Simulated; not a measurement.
# What strain does to RbAlF4 (P4/mmm)

A 6-atom cell of RbAlF4 started from a crystallographic database, relaxed with r2SCAN. The symmetry is P4/mmm (No. 123, tetragonal); a = 3.658 Å, c = 6.265 Å in the conventional setting, 13.97 Å³ an atom. Around Rb lie 8 F at 2.93 Å; around Al lie 6 F at 1.76–1.83 Å; around F lie 2 Al at 1.83 Å; around F lie 1 Al at 1.76 Å and 4 Rb at 2.93 Å.

The axes x, y and z are those of this cell:
```yaml
crystal:
  lattice:
    - [3.65809, 0.00000, 0.00000]
    - [0.00000, 3.65809, 0.00000]
    - [0.00000, 0.00000, 6.26453]
  atoms:
    - { symbol: Rb, position: [0.50000, 0.50000, 0.50000] }
    - { symbol: Al, position: [0.00000, 0.00000, 0.00000] }
    - { symbol: F, position: [0.50000, 0.00000, 0.00000] }
    - { symbol: F, position: [0.00000, 0.50000, 0.00000] }
    - { symbol: F, position: [0.00000, 0.00000, 0.28140] }
    - { symbol: F, position: [0.00000, 0.00000, 0.71860] }
```

Unstrained: PBE gives an indirect gap of 7.196 eV, from X to Γ; the least direct gap is 7.631 eV at Γ. With r2SCAN the valence top lies at X and the conduction bottom at Γ, 8.062 eV higher; the smallest vertical gap, at Γ, is 8.487 eV. The HSE06 gap is indirect, 9.409 eV (A to Γ), below the direct gap of 9.833 eV at Γ. Meshes: PBE 8×8×4, r2SCAN 8×8×4, HSE06 4×4×2. Strains are changes of length per length. After each strain the atoms were relaxed again with r2SCAN in this cell and within any symmetry left, so distortions that break it or need a larger cell weren't tested; points keep the names that they have in the unstrained zone. Calculated for a static, non-magnetic cell.

Changes of the least gap in eV (an overlap counts as a negative gap):
```
                                                       strain  volume change (%)  space group     PBE  r2SCAN   HSE06  energy rise, r2SCAN (meV/atom)
epitaxial -5.26 % in the xy plane, free normal strain +3.87 %               -6.8       P4/mmm  +0.462  +0.431  +0.452                            53.1
                            isotropic +1.36 % on every length               +4.1       P4/mmm  -0.241  -0.236  -0.250                             4.6
                            isotropic +3.06 % on every length               +9.5       P4/mmm  -0.540  -0.528  -0.562                            21.8
```

Epitaxial -5.26 % in the xy plane, free normal strain +3.87 %. HSE06: the gap goes from 9.409 to 9.861 eV (+0.452 eV). Stress change with r2SCAN, compression positive: xx +12.82, yy +12.82, zz -0.01 GPa.

Isotropic +1.36 % on every length. HSE06: the gap goes from 9.409 to 9.159 eV (-0.250 eV); the edges move from A → Γ to X → Γ. Stress change with r2SCAN, compression positive: xx -2.82, yy -2.82, zz -1.82 GPa.

Isotropic +3.06 % on every length. HSE06: the gap goes from 9.409 to 8.847 eV (-0.562 eV); the edges move from A → Γ to X → Γ. Stress change with r2SCAN, compression positive: xx -5.53, yy -5.53, zz -3.53 GPa.

The runs are scalar-relativistic, without spin-orbit coupling.

The meshes of the hybrids are coarse, so their gaps aren't converged to the digits shown.

Wall times with 6 atoms in the input: PBE single point (4 runs), 1.8 to 2 s each; r2SCAN single point (4 runs), 4.4 to 4.9 s each; HSE06 single point (4 runs), 16 to 18 s each. They ran on 4 threads of Arm Neoverse V1. Launch command: `dft run input.yaml --threads 4 --pin off --max-ram 4608MiB --backend cpu --events-out ev --progress --plain --runs-dir out`. The times give a sense of scale, and aren't a controlled comparison. The hosts were shared with other jobs. The program was a development build.
